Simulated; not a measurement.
# I (C2/m): further runs

The runs below take I through relaxation of cell and atoms, with LDA, PBE, PBEsol, RPBE, revPBE, BLYP.

Program: an electronic-structure code. These are calculated values, not measurements. Logs are shortened: lines on timing, memory, paths and dates and some standing lists are left out, and cuts for length are marked.

### Step 1. The crystal as given

It takes space group C2/m (No. 12, monoclinic). Conventional cell: a = 5.077 Å, b = 7.413 Å, c = 2.880 Å, α = 90.00°, β = 124.24°, γ = 90.00°. I (site symmetry 2/m) has 2 I at 2.88 Å as nearest neighbours.

### Step 2. Relaxation of cell and atoms, LDA

input.yaml

```yaml
crystal:
  lattice:
    - [2.5383465792, -3.7066249365, 0.0]
    - [2.5383465792, 3.7066249365, 0.0]
    - [-1.620874837, 0.0, 2.3810977968]
  atoms:
    - { symbol: I, position: [0.5, 0.5, 0.5] }
kpoints:
  mp_grid: { grid: [7, 7, 11] }
scf:
  occupations: { method: fermi_dirac, width: 0.05 }
hamiltonian:
  xc: lda
  pseudopotentials: { kind: all_electron, lapw: { basis_error: 0.001 } }
output:
  forces: true
  stress: true
relax:
  f_tol: 0.005
  max_steps: 60
  cell: {}
```

Potentials or basis: all-electron LAPW, scalar-relativistic.

Command:

```console
> dft run input.yaml --threads 1 --pin off --max-ram 3072MiB --backend cpu --events-out ev --progress --plain --runs-dir out
```

The log of the run:

```text
Warning: RAYON_NUM_THREADS=1 ignored (pool sized by the plan → 1); use --threads N
The last accepted step is kept in <dir> (removed where the run ends without a failure and the disk answers)
LAPW: plane waves up to 8.017 Å⁻¹, error target 1.0e-3 eV per atom; small_component_spin mean_spin; I in spheres of 1.397 Å, 25 of its electrons in bands, Dirac shells [] (how accurate: hamiltonian.pseudopotentials.lapw.basis_error, Limitations)
Engine: dft, aarch64-unknown-linux-gnu
Pseudopotentials: kind: all_electron
Pseudopotential: I, LAPW, valence charge 25, lapw/all_electron/scalar/gaussian/I, Koelling and Harmon's equation, gaussian nucleus
Functional definition: SPW92
  exchange = slater_x
  correlation = pw_c
Crystal: 1 atoms, lattice volume = 44.806 Å³
Basis set: ecut = 244.87321290402159 eV, 399 PW (Γ), exchange–correlation at level 2
Bands: 17, of which v1, the nominal top of the filled ones, is band 13 counted from 1 (12 counted from 0)
Symmetry: 4 space group operations
Space group: C2/m (ITA 12), of the structure as read, at distance tolerance 3.6e-5 Å
k-points: 156 of 539
Non-local potential: I, projectors of the file, none
Initial density: superposition of atomic densities (chi_scale 0.1, normalization cell)
Initial wavefunctions: plane waves of lowest kinetic energy (no species holds an atomic orbital)
Functional: x = slater, c = lda
iter 1 solved again at ethr=5.34e-4 eV; its pass at ethr=1.00e-1 eV (dr2=1.34e-1 eV) is discarded
SCF iter   1: F=—  HF=-193484.925396 eV  |F-HF|=—  |Δ(HF+E_count)|=         —  Δρ=1.39e-2  dr2=1.32e-1  ethr=5.34e-4  ⟨swp⟩=2.6  Hψ=17397  notcnv=0
preconditioner: auto → none  [metal: Δε(μ)=0.042 eV  Ē_g=12.902 eV  σ=0.050 eV  W_gap=0.21  n_scr=10 (ndim 8)  ℏωp=14.7 eV  f_vac=0.274  D(μ)=0.33/eV (n_scr^D=0)  sad-step TF]
SCF iter   2: F=—  HF=-193484.867308 eV  |F-HF|=—  |Δ(HF+E_count)|=   5.81e-2  Δρ=8.41e-3  dr2=5.54e-2  ethr=5.28e-4  ⟨swp⟩=2.0  Hψ=7958  notcnv=0
iter 3 solved again at ethr=1.91e-6 eV; its pass at ethr=2.22e-4 eV (dr2=4.78e-4 eV) is discarded
SCF iter   3: F=—  HF=-193484.839735 eV  |F-HF|=—  |Δ(HF+E_count)|=   2.76e-2  Δρ=1.06e-3  dr2=4.76e-4  ethr=1.91e-6  ⟨swp⟩=2.0  Hψ=13734  notcnv=0
SCF iter   4: F=—  HF=-193484.839852 eV  |F-HF|=—  |Δ(HF+E_count)|=         —  Δρ=2.67e-4  dr2=4.56e-5  ethr=1.91e-6  ⟨swp⟩=3.0  Hψ=7708  notcnv=0
the basis was enlarged: its passes take 106.5 KiB over the memory plan, 1 of 1 planned eigensolver slots
SCF iter   5: F=—  HF=-193484.839802 eV  |F-HF|=—  |Δ(HF+E_count)|=   4.99e-5  Δρ=1.06e-4  dr2=6.76e-6  ethr=1.82e-7  ⟨swp⟩=2.1  Hψ=7296  notcnv=0
SCF iter   6: F=—  HF=-193484.839798 eV  |F-HF|=—  |Δ(HF+E_count)|=   3.58e-6  Δρ=1.98e-5  dr2=3.28e-7  ethr=2.70e-8  ⟨swp⟩=3.0  Hψ=7703  notcnv=0
SCF iter   7: F=-193484.839798 eV  HF=-193484.839798 eV  |F-HF|=4.52e-8  |Δ(HF+E_count)|=   5.11e-7  Δρ=8.94e-6  dr2=5.50e-8  ethr=1.31e-9  ⟨swp⟩=2.0  Hψ=7288  notcnv=0
SCF 1 converged in 7 iterations: F = -193484.839798 eV  dr2 = 5.50e-8
relax step   1: F+E_penalty+E_count = -193484.83979762 eV  Δ(F+E_penalty+E_count) = +0.000e0 eV  max|allowed force component| = 0.000e0 eV/Å  Δτ_max = 0.0000 Å  P = -1.260 GPa  Ω = 44.806 Å³  (7 SCF iters, accepted)
Crystal: 1 atoms, lattice volume = 42.018 Å³
Basis set: ecut = 255.58743876981976 eV, 399 PW (Γ), exchange–correlation at level 2
Initial density: handed on by an earlier stage of this run
Initial wavefunctions: those handed on with the density
iter 1 solved again at ethr=1.80e-6 eV; its pass at ethr=1.00e-1 eV (dr2=4.49e-4 eV) is discarded
SCF iter   1: F=—  HF=-193484.859398 eV  |F-HF|=—  |Δ(HF+E_count)|=         —  Δρ=8.91e-4  dr2=4.14e-4  ethr=1.80e-6  ⟨swp⟩=4.5  Hψ=16390  notcnv=0
preconditioner: auto → LDOS  [metal: Δε(μ)=0.019 eV  Ē_g=13.191 eV  σ=0.050 eV  W_gap=0.10  n_scr=10 (ndim 8)  ℏωp=15.2 eV  f_vac=0.211  D(μ)=0.83/eV (n_scr^D=6)  β→1.0]
SCF iter   2: F=—  HF=-193484.859163 eV  |F-HF|=—  |Δ(HF+E_count)|=   2.35e-4  Δρ=6.04e-4  dr2=1.59e-4  ethr=1.66e-6  ⟨swp⟩=3.0  Hψ=7713  notcnv=0
iter 3 solved again at ethr=3.28e-9 eV; its pass at ethr=6.36e-7 eV (dr2=8.20e-7 eV) is discarded
SCF iter   3: F=—  HF=-193484.859065 eV  |F-HF|=—  |Δ(HF+E_count)|=   9.82e-5  Δρ=4.39e-5  dr2=8.19e-7  ethr=3.28e-9  ⟨swp⟩=2.1  Hψ=12922  notcnv=0
SCF iter   4: F=—  HF=-193484.859065 eV  |F-HF|=—  |Δ(HF+E_count)|=   1.08e-7  Δρ=7.69e-6  dr2=1.31e-8  ethr=3.28e-9  ⟨swp⟩=2.0  Hψ=7288  notcnv=0
SCF iter   5: F=-193484.859065 eV  HF=-193484.859065 eV  |F-HF|=3.81e-9  |Δ(HF+E_count)|=   7.19e-8  Δρ=2.97e-6  dr2=2.42e-9  ethr=5.24e-11  ⟨swp⟩=2.4  Hψ=7354  notcnv=0
SCF 2 converged in 5 iterations: F = -193484.859065 eV  dr2 = 2.42e-9
[... 97 lines left out ...]
SCF 10 converged in 4 iterations: F = -193484.948046 eV  dr2 = 1.21e-8
relax step  10: F+E_penalty+E_count = -193484.94804619 eV  Δ(F+E_penalty+E_count) = +5.773e-3 eV  max|allowed force component| = 0.000e0 eV/Å  Δτ_max = 0.0000 Å  P = -0.104 GPa  Ω = 35.410 Å³  (4 SCF iters, rejected (line search))
Crystal: 1 atoms, lattice volume = 35.516 Å³
Basis set: ecut = 285.900772053012 eV, 399 PW (Γ), exchange–correlation at level 2
iter 1 solved again at ethr=1.37e-6 eV; its pass at ethr=1.00e-1 eV (dr2=3.41e-4 eV) is discarded
SCF iter   1: F=—  HF=-193484.955171 eV  |F-HF|=—  |Δ(HF+E_count)|=         —  Δρ=8.74e-4  dr2=3.53e-4  ethr=1.37e-6  ⟨swp⟩=4.5  Hψ=17434  notcnv=0
preconditioner: auto → Kerker (q_TF=auto, 2.573 Å⁻¹)  [metal: Δε(μ)=0.035 eV  Ē_g=13.599 eV  σ=0.050 eV  W_gap=0.17  n_scr=10 (ndim 8)  ℏωp=16.5 eV  f_vac=0.084  D(μ)=0.54/eV (n_scr^D=0)]
SCF iter   2: F=—  HF=-193484.955051 eV  |F-HF|=—  |Δ(HF+E_count)|=   1.20e-4  Δρ=5.34e-4  dr2=1.47e-4  ethr=1.37e-6  ⟨swp⟩=2.0  Hψ=7256  notcnv=0
iter 3 solved again at ethr=4.90e-8 eV; its pass at ethr=5.87e-7 eV (dr2=1.22e-5 eV) is discarded
SCF iter   3: F=—  HF=-193484.954993 eV  |F-HF|=—  |Δ(HF+E_count)|=   5.81e-5  Δρ=1.41e-4  dr2=1.22e-5  ethr=4.90e-8  ⟨swp⟩=2.0  Hψ=12588  notcnv=0
SCF iter   4: F=—  HF=-193484.954990 eV  |F-HF|=—  |Δ(HF+E_count)|=   2.63e-6  Δρ=2.69e-5  dr2=2.52e-7  ethr=4.89e-8  ⟨swp⟩=2.6  Hψ=7347  notcnv=0
SCF iter   5: F=—  HF=-193484.954990 eV  |F-HF|=—  |Δ(HF+E_count)|=   2.51e-7  Δρ=1.69e-5  dr2=1.02e-7  ethr=1.01e-9  ⟨swp⟩=2.1  Hψ=7276  notcnv=0
SCF iter   6: F=-193484.954990 eV  HF=-193484.954990 eV  |F-HF|=2.04e-9  |Δ(HF+E_count)|=   2.14e-8  Δρ=4.80e-6  dr2=1.07e-8  ethr=4.09e-10  ⟨swp⟩=2.0  Hψ=7255  notcnv=0
SCF 11 converged in 6 iterations: F = -193484.954990 eV  dr2 = 1.07e-8
relax step  11: F+E_penalty+E_count = -193484.95498985 eV  Δ(F+E_penalty+E_count) = -1.171e-3 eV  max|allowed force component| = 0.000e0 eV/Å  Δτ_max = 0.0000 Å  P = +0.024 GPa  Ω = 35.516 Å³  (6 SCF iters, accepted)
Crystal: 1 atoms, lattice volume = 35.513 Å³
Basis set: ecut = 285.9189811041755 eV, 399 PW (Γ), exchange–correlation at level 2
iter 1 solved again at ethr=2.04e-7 eV; its pass at ethr=1.00e-1 eV (dr2=5.09e-5 eV) is discarded
SCF iter   1: F=—  HF=-193484.955217 eV  |F-HF|=—  |Δ(HF+E_count)|=         —  Δρ=6.69e-5  dr2=1.25e-6  ethr=2.04e-7  ⟨swp⟩=4.8  Hψ=16288  notcnv=0
[... 5 lines left out ...]
relax step  12: F+E_penalty+E_count = -193484.95521722 eV  Δ(F+E_penalty+E_count) = -2.274e-4 eV  max|allowed force component| = 0.000e0 eV/Å  Δτ_max = 0.0000 Å  P = -0.000 GPa  Ω = 35.513 Å³  (3 SCF iters, accepted)
Crystal: 1 atoms, lattice volume = 35.526 Å³
Basis set: ecut = 285.8472683166026 eV, 399 PW (Γ), exchange–correlation at level 2
iter 1 solved again at ethr=7.61e-9 eV; its pass at ethr=1.00e-1 eV (dr2=1.90e-6 eV) is discarded
SCF iter   1: F=—  HF=-193484.955226 eV  |F-HF|=—  |Δ(HF+E_count)|=         —  Δρ=1.79e-5  dr2=1.17e-7  ethr=7.61e-9  ⟨swp⟩=4.9  Hψ=16354  notcnv=0
preconditioner: auto → Kerker (q_TF=auto, 2.573 Å⁻¹)  [metal: Δε(μ)=0.060 eV  Ē_g=13.595 eV  σ=0.050 eV  W_gap=0.29  n_scr=10 (ndim 8)  ℏωp=16.5 eV  f_vac=0.084  D(μ)=0.47/eV (n_scr^D=0)]
SCF iter   2: F=-193484.955226 eV  HF=-193484.955226 eV  |F-HF|=3.52e-9  |Δ(HF+E_count)|=   6.52e-9  Δρ=1.16e-5  dr2=5.41e-8  ethr=4.69e-10  ⟨swp⟩=2.0  Hψ=7255  notcnv=0
SCF 13 converged in 2 iterations: F = -193484.955226 eV  dr2 = 5.41e-8
relax step  13: F+E_penalty+E_count = -193484.95522578 eV  Δ(F+E_penalty+E_count) = -8.566e-6 eV  max|allowed force component| = 0.000e0 eV/Å  Δτ_max = 0.0000 Å  P = +0.006 GPa  Ω = 35.526 Å³  (2 SCF iters, accepted)
Basis set: ecut = 285.8472683166026 eV, 393 PW (Γ), exchange–correlation at level 2
iter 1 solved again at ethr=2.92e-10 eV; its pass at ethr=1.00e-1 eV (dr2=7.30e-8 eV) is discarded
SCF iter   1: F=—  HF=-193484.956257 eV  |F-HF|=—  |Δ(HF+E_count)|=         —  Δρ=2.23e-5  dr2=7.52e-8  ethr=2.92e-10  ⟨swp⟩=6.0  Hψ=19673  notcnv=0
preconditioner: auto → Kerker (q_TF=auto, 2.573 Å⁻¹)  [metal: Δε(μ)=0.060 eV  Ē_g=13.595 eV  σ=0.050 eV  W_gap=0.29  n_scr=10 (ndim 8)  ℏωp=16.5 eV  f_vac=0.081  D(μ)=0.47/eV (n_scr^D=0)]
SCF iter   2: F=-193484.956257 eV  HF=-193484.956257 eV  |F-HF|=3.59e-8  |Δ(HF+E_count)|=   1.19e-7  Δρ=1.28e-5  dr2=3.53e-8  ethr=2.92e-10  ⟨swp⟩=2.0  Hψ=7255  notcnv=0
SCF 14 converged in 2 iterations: F = -193484.956257 eV  dr2 = 3.53e-8
relax step  14: F+E_penalty+E_count = -193484.95625687 eV  Δ(F+E_penalty+E_count) = -1.031e-3 eV  max|allowed force component| = 0.000e0 eV/Å  Δτ_max = 0.0000 Å  P = -0.004 GPa  Ω = 35.526 Å³  stress off target by 4.51e-2 GPa  SCF on the basis re-selected at this cell (its energy is not comparable with the rows above)  (2 SCF iters)
basis re-selected at this cell: Δ(F+E_penalty+E_count) = -1.031e-3 eV, ΔP = -0.010 GPa vs the last step (what re-selecting the basis moved, after the strain that the cell walked since its last selection, with what the two solves' SCF thresholds leave and, on support functions, any second-order correction that the steps lacked; it is no measure of the basis error at this ecutwfc). The dense FFT grid was sized anew with the basis: this SCF ran on 24×24×18 points, the steps before it on 24×24×16, so part of this shift can come from that change (see relax.cell in the input reference). This SCF's stress stands 4.51e-2 GPa from its target on what of the cell is left free (relax.cell.stress_tol is 5.00e-2 GPa) and its largest allowed force component is 0.00e0 eV/Å (relax.f_tol is 5.00e-3 eV/Å): within both
SCF converged after 2 iterations
Free energy (F): -193484.956257 eV
Harris-Foulkes:  -193484.956257 eV  (|F-HF|=3.59e-8)
Internal energy: -193484.952301 eV  (E = F + TS)
E sigma→0 (E₀):  -193484.954279 eV
Entropy (-TS):   -0.003955 eV (-3.955 meV/atom)
Fermi energy:    9.090423 eV
--- Per-component energies (eV) ---
  E_band       = -1343.230671
  E_kinetic    = 204724.797070
  E_xc         = -4781.336509
  E_electrostatic = -393428.412862  (all electrons and nuclei)
  E_smearing   = -0.003955  (= −TS)
  E_closure    = 0.000000  (closes the sum)
  E_atoms      = -193482.988801  (free atoms, spherical and without spin; not in F)
  Σ components = -193484.956257   (vs F -193484.956257, Δ=0.00e0)
  Basis errors (estimates in eV, not in F): energy 7.3e-4 per atom: plane waves 7.2e-4 (4.1e-4 summed), levels above the bands 2.5e-75, relativity 7.5e-9, radial functions 1.0e-5, core shells 2.1e-8; eigenvalues (radial functions only) 7.2e-7; not estimated: angular momenta, meshes, grids; target (lapw.basis_error) 1.0e-3; muffin-tin radii I 1.293 Å
--- Forces (eV/Å), atoms counted from 1 ---
  atom   1  I      0.00000000     0.00000000    -0.00000000
  max |Σ_I F_I| component: 3.16e-30 eV/Å
--- Stress (GPa, compression-positive) ---
       -0.002808       0.000000      -0.036971
        0.000000       0.003892      -0.000000
       -0.036971      -0.000000      -0.012814
  P = ⅓ Tr σ = -0.0039 GPa (-0.039 kbar)
--- Relaxed structure (13 steps of the walk, 11 accepted, 1 SCFs on fresh bases) ---
  F+E_penalty+E_count = -193484.95625687 eV   max|allowed force component| = 0.000e0 eV/Å   (the final SCF, on the basis selected at the relaxed cell)
  cell:  # Å, volume = 35.5261 Å³
    - [2.1927016824363235, -3.56655342113254, -0.3565830841681067]
    - [2.1927016824363235, 3.56655342113254, -0.3565830841681067]
    - [-1.7346544456451463, -6.800344181593959e-18, 2.5534719261964374]
  atoms:
    - { symbol: I, position: [0.49999999999999994, 0.49999999999999994, 0.4999999999999999] }
```

Run time: 2.1 min. Hardware: 1 thread of Arm Neoverse V2, shared host; peak memory 0.41 GiB.

Results:

* Free energy: -193484.9563 eV
* Relaxed volume: 35.53 Å³/atom
* Relaxed cell: a = 4.202 Å, b = 4.202 Å, c = 3.087 Å, α = 111.31°, β = 111.31°, γ = 116.16°
* Space group after relaxing (to 0.05 Å): C2/m (No. 12)
* Energy gained by relaxing: 116.5 meV/atom
* Ionic steps: 12
* Pressure after relaxing: 0.0 GPa

Step by step:
```tsv
step	energy change (eV)	largest force (eV/Å)	volume (Å³)
1	0.0000	0.0000	44.81
2	-0.0193	0.0000	42.02
3	-0.0431	0.0000	38.58
4	-0.0647	0.0000	35.93
5	-0.0835	0.0000	34.41
6	-0.1012	0.0000	34.60
7	-0.1019	0.0000	34.73
8	-0.1140	0.0000	35.58
9	-0.1152	0.0000	35.52
10	-0.1154	0.0000	35.51
11	-0.1154	0.0000	35.53
12	-0.1165	0.0000	35.53
```

Final structure:
```
CELL_PARAMETERS angstrom
2.19270 -3.56655 -0.35658
2.19270 3.56655 -0.35658
-1.73465 0.00000 2.55347
ATOMIC_POSITIONS crystal
I 0.50000 0.50000 0.50000
```

Caveat: the volume moved by over 15 %. Spin-orbit coupling is left out, which matters for the levels of I.

### Step 3. Relaxation of cell and atoms, PBE

input.yaml, as its differences from that of step 2:

```diff
@@ -12,3 +12,3 @@
 hamiltonian:
-  xc: lda
+  xc: pbe
   pseudopotentials: { kind: all_electron, lapw: { basis_error: 0.001 } }
```

Potentials or basis: all-electron LAPW, scalar-relativistic.

Command:

```console
> dft run input.yaml --threads 1 --pin off --max-ram 3072MiB --backend cpu --events-out ev --progress --plain --runs-dir out
```

The log of the run:

```text
Warning: RAYON_NUM_THREADS=1 ignored (pool sized by the plan → 1); use --threads N
The last accepted step is kept in <dir> (removed where the run ends without a failure and the disk answers)
LAPW: plane waves up to 8.010 Å⁻¹, error target 1.0e-3 eV per atom; small_component_spin mean_spin; I in spheres of 1.397 Å, 25 of its electrons in bands, Dirac shells [] (how accurate: hamiltonian.pseudopotentials.lapw.basis_error, Limitations)
Engine: dft, aarch64-unknown-linux-gnu
Pseudopotentials: kind: all_electron
Pseudopotential: I, LAPW, valence charge 25, lapw/all_electron/scalar/gaussian/I, Koelling and Harmon's equation, gaussian nucleus
Functional definition: PBE
  parameter kappa = 0.804
  parameter beta = 0.06672455060314922
  exchange = pbe_x(kappa = kappa, mu = beta*pi^2/3)
  correlation = pbe_c(beta = beta)
Crystal: 1 atoms, lattice volume = 44.806 Å³
[... 180 lines left out ...]
  atom   1  I      0.00000000     0.00000000     0.00000000
  max |Σ_I F_I| component: 9.86e-32 eV/Å
--- Stress (GPa, compression-positive) ---
        0.000522       0.000000      -0.000940
        0.000000       0.001352      -0.000000
       -0.000940      -0.000000      -0.001709
  P = ⅓ Tr σ = 0.0001 GPa (0.001 kbar)
--- Band table (eV; the first three rows and the last of 156) ---
  k-point 0: bands = ["-171.4486", "-118.6700", "-118.3438", "-118.3004", "-41.4692", "-41.3261", "-41.2903", "-41.0296", "-41.0286", "-9.8115", "1.4788", "1.8056", "7.1584", "7.6670", "10.4760", "12.0692", "13.9496"]
  k-point 1: bands = ["-171.4486", "-118.6702", "-118.3438", "-118.3003", "-41.4619", "-41.3279", "-41.2922", "-41.0294", "-41.0285", "-9.6710", "1.5955", "1.7855", "5.9545", "7.9923", "10.8037", "11.7018", "14.7749"]
  k-point 2: bands = ["-171.4486", "-118.6706", "-118.3437", "-118.3003", "-41.4424", "-41.3330", "-41.2972", "-41.0290", "-41.0279", "-9.2594", "1.8006", "1.9262", "3.7029", "8.8472", "11.3459", "11.7764", "14.6375"]
  k-point 155: bands = ["-171.4485", "-118.6721", "-118.3437", "-118.3002", "-41.3793", "-41.3491", "-41.3133", "-41.0277", "-41.0262", "-7.2047", "-1.6424", "2.6388", "3.2718", "9.1433", "10.3141", "13.1280", "14.3786"]
--- Relaxed structure (12 steps of the walk, 12 accepted, 1 SCFs on fresh bases) ---
  F+E_penalty+E_count = -193641.77607097 eV   max|allowed force component| = 0.000e0 eV/Å   (the final SCF, on the basis selected at the relaxed cell)
  cell:  # Å, volume = 55.5322 Å³
    - [2.629672300108138, -4.398030426121352, 0.014157617378993615]
    - [2.629672300108138, 4.398030426121352, 0.014157617378993615]
    - [-1.6659108034746235, 3.3567105247159785e-17, 2.3918262536012582]
  atoms:
    - { symbol: I, position: [0.5, 0.5, 0.5] }
```

Wall time 2.1 min (1 thread of Arm Neoverse V2, shared host); peak memory 0.43 GiB.

Results:

```yaml
Free_energy: -193641.7761 eV
Relaxed_volume: 55.53 Å³/atom
Relaxed_cell: a = 5.124 Å, b = 5.124 Å, c = 2.915 Å, α = 106.92°, β = 106.92°, γ = 118.25°
Space_group_after_relaxing_to_0.05_Å: C2/m (No. 12)
Energy_gained_by_relaxing: 19.0 meV/atom
Ionic_steps: 13
Pressure_after_relaxing: 0.0 GPa
Band_gap_on_the_k_mesh: none (metal or under the smearing width)
```

The path:
```csv
step,energy change (eV),largest force (eV/Å),volume (Å³)
1,0.0000,0.0000,44.81
2,-0.0084,0.0000,46.75
3,-0.0119,0.0000,48.34
4,-0.0161,0.0000,50.44
5,-0.0178,0.0000,52.77
6,-0.0184,0.0000,54.32
7,-0.0185,0.0000,55.12
8,-0.0187,0.0000,55.75
9,-0.0188,0.0000,56.23
10,-0.0189,0.0000,56.21
11,-0.0190,0.0000,55.88
12,-0.0190,0.0000,55.53
13,-0.0190,0.0000,55.53
```

Final structure:
```yaml
crystal:
  lattice:
    - [2.62967, -4.39803, 0.01416]
    - [2.62967, 4.39803, 0.01416]
    - [-1.66591, 0.00000, 2.39183]
  atoms:
    - { symbol: I, position: [0.50000, 0.50000, 0.50000] }
```

Levels at points of the mesh, in eV from the Fermi level:
```tsv
k point	band 10	band 11	band 12	band 13	band 14	band 15
(0.00, 0.00, 0.00)	-13.30	-2.01	-1.68	3.67	4.18	6.99
```

Caveat: the volume moved by over 15 %; an odd number of electrons without spin polarisation forces a metal; a magnetic or distorted state may lie lower. The run has no spin-orbit coupling, so splittings on I are missing.

### Step 4. Relaxation of cell and atoms, PBEsol

input.yaml, as its differences from that of step 3:

```diff
@@ -12,3 +12,3 @@
 hamiltonian:
-  xc: pbe
+  xc: pbesol
   pseudopotentials: { kind: all_electron, lapw: { basis_error: 0.001 } }
```

Command:

```console
> dft run input.yaml --threads 1 --pin off --max-ram 3072MiB --backend cpu --events-out ev --progress --plain --runs-dir out
```

It took 3.2 min on 1 thread of Arm Neoverse V2, shared host; peak memory 0.41 GiB.

It converged, with:

| Property | Result |
| --- | --- |
| Free energy | -193561.2286 eV |
| Relaxed volume | 38.12 Å³/atom |
| Relaxed cell | a = 4.487 Å, b = 4.487 Å, c = 3.114 Å, α = 113.03°, β = 113.03°, γ = 115.90° |
| Space group after relaxing (to 0.05 Å) | C2/m (No. 12) |
| Energy gained by relaxing | 72.1 meV/atom |
| Ionic steps | 19 |
| Pressure after relaxing | 0.0 GPa |

The path:
| step | energy change (eV) | largest force (eV/Å) | volume (Å³) |
| --- | --- | --- | --- |
| 1 | 0.0000 | 0.0000 | 44.81 |
| 2 | -0.0027 | 0.0000 | 43.87 |
| 3 | -0.0114 | 0.0000 | 40.95 |
| 4 | -0.0235 | 0.0000 | 38.52 |
| 5 | -0.0397 | 0.0000 | 36.81 |
| 6 | -0.0553 | 0.0000 | 35.83 |
| 7 | -0.0659 | 0.0000 | 36.82 |
| 8 | -0.0683 | 0.0000 | 37.17 |
| 9 | -0.0686 | 0.0000 | 37.21 |
| 10 | -0.0688 | 0.0000 | 37.54 |
| 11 | -0.0690 | 0.0000 | 37.76 |
| 12 | -0.0690 | 0.0000 | 37.80 |
| 13 | -0.0691 | 0.0000 | 37.91 |
| 14 | -0.0694 | 0.0000 | 38.43 |
| 15 | -0.0700 | 0.0000 | 39.01 |
| 16 | -0.0708 | 0.0000 | 38.51 |
| 17 | -0.0710 | 0.0000 | 38.20 |
| 18 | -0.0710 | 0.0000 | 38.12 |
| 19 | -0.0721 | 0.0000 | 38.12 |

Final structure:
```yaml
crystal:
  lattice:
    - [2.34399, -3.80280, -0.41868]
    - [2.34399, 3.80280, -0.41868]
    - [-1.88951, 0.00000, 2.47559]
  atoms:
    - { symbol: I, position: [0.50000, 0.50000, 0.50000] }
```

(Continued in part 2 of 2.)
